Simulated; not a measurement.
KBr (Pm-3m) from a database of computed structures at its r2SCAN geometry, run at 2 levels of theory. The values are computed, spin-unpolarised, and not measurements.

The DDH-PBE0 input:
```yaml
crystal:
  lattice:
    - [3.9758688753, 0.0, 0.0]
    - [0.0, 3.9758688753, 0.0]
    - [0.0, 0.0, 3.9758688753]
  atoms:
    - { symbol: K, position: [0.0, 0.0, 0.0] }
    - { symbol: Br, position: [0.5, 0.5, 0.5] }
  host: atoms
kpoints:
  mp_grid: { grid: [4, 4, 4] }
  band_path:
    path:
      - [0.0, 0.0, 0.0]
      - [0.0, 0.5, 0.0]
      - [0.5, 0.5, 0.0]
      - [0.5, 0.5, 0.5]
      - [0.0, 0.5, 0.5]
    npoints: 1
hamiltonian:
  xc:
    exchange: pbe
    correlation: pbe
    exx: { coeff: inverse_dielectric }
scf:
  occupations: { method: fixed }
  n_extra_bands: 4
output:
  forces: true
  stress: true
  eigenvalues: true
```

Main results, then, where recorded, the levels near the gap in eV from the Fermi energy (columns number the bands from 0), one row a point of the path (Γ, X, M, R, M):
```
Crystal: 2 atoms, lattice volume = 62.849 Å³
Symmetry: 48 space group operations
Space group: Pm-3m (ITA 221)
```
```
ε∞ on k-mesh 4×4×4 of a primitive cell: xx 2.8809, yy 2.8809, zz 2.8809; 3/Tr ε∞, of that cell with its empty space = 0.34711727577472373
Basis set: ecut = 420 eV, 1237 PW (Γ)
k-points: 10 of 64
hybrid outer 1: dexx = +8.608e-3 eV, tail = 4.67e-5 eV
hybrid outer 2: dexx = +1.613e-6 eV, tail = 6.93e-8 eV, Δε = 2.56e-3 eV
hybrid SCF converged: 2 outer / 10 inner (+2 warm-up)
Free energy (F): -4328.612408 eV
Fermi energy:    1.030333 eV
--- Stress (GPa, compression-positive) ---
        0.286007       0.000000       0.000000
        0.000000       0.286007       0.000000
        0.000000       0.000000       0.286007
  P = ⅓ Tr σ = 0.2860 GPa (2.860 kbar)
```
```tsv
band_4	band_5	band_6	band_7	band_8	band_9	band_10
-13.259	-0.313	-0.313	-0.313	6.643	8.535	8.535
-13.047	-2.333	-0.282	-0.282	9.377	10.193	10.882
-13.215	-1.681	-1.681	0.000	7.889	9.418	11.159
-13.389	-1.736	-1.736	-1.736	10.182	10.182	10.182
-13.215	-1.681	-1.681	0.000	7.889	9.418	11.159
```

With DDH-PBE0 the valence top lies at M and the conduction bottom at Γ, 6.64 eV higher; the smallest vertical gap, at Γ, is 6.96 eV.

Problem. In the first input these blocks are replaced (the band path and keys that only write files left aside):
```yaml
hamiltonian:
  xc: pbe0
```
(crystal.host left out)
What comes out?

Solution.
```
Basis set: ecut = 420 eV, 1237 PW (Γ)
k-points: 10 of 64
hybrid outer 1: dexx = +3.407e-3 eV, tail = 1.73e-5 eV
hybrid outer 2: dexx = +2.937e-7 eV, tail = 1.19e-8 eV, Δε = 2.58e-3 eV
hybrid SCF converged: 2 outer / 9 inner (+2 warm-up)
Free energy (F): -4327.405109 eV
Fermi energy:    1.508646 eV
--- Stress (GPa, compression-positive) ---
        0.452219       0.000000       0.000000
        0.000000       0.452219       0.000000
        0.000000       0.000000       0.452219
  P = ⅓ Tr σ = 0.4522 GPa (4.522 kbar)
```
```tsv
band_4	band_5	band_6	band_7	band_8	band_9	band_10
-12.922	-0.303	-0.303	-0.303	5.896	7.763	7.763
-12.710	-2.272	-0.276	-0.276	8.610	9.348	10.053
-12.878	-1.629	-1.629	0.000	7.137	8.608	10.292
-13.051	-1.687	-1.687	-1.687	9.427	9.427	9.427
-12.878	-1.629	-1.629	0.000	7.137	8.608	10.292
```
PBE0 gives an indirect gap of 5.90 eV, from M to Γ; the least direct gap is 6.20 eV at Γ. The mean stress, +0.5 GPa, is small, and the program warns that its thresholds are loose for a hybrid's stress.

Totals of different functionals can't be compared.

Spin-orbit coupling is left out.

The meshes of the hybrids are coarse, so their gaps aren't converged to the digits shown.

Time and hardware: 6 timed runs behind this (inputs of 2 atoms) needed 1 to 19 s of wall time each (median 6.5 s), on 2 threads of Arm Neoverse V2. For example: PBE band structure, 1 s; PBE relaxation, 1.1 s; r2SCAN relaxation, 6 s; PBE0 single point, 14 s. Launch command: `dft run input.yaml --threads 2 --pin off --max-ram 2211MiB --backend cpu --events-out ev --progress --plain --runs-dir out`. This isn't a like-for-like benchmark. The machines were shared with other jobs. The program was a development build.
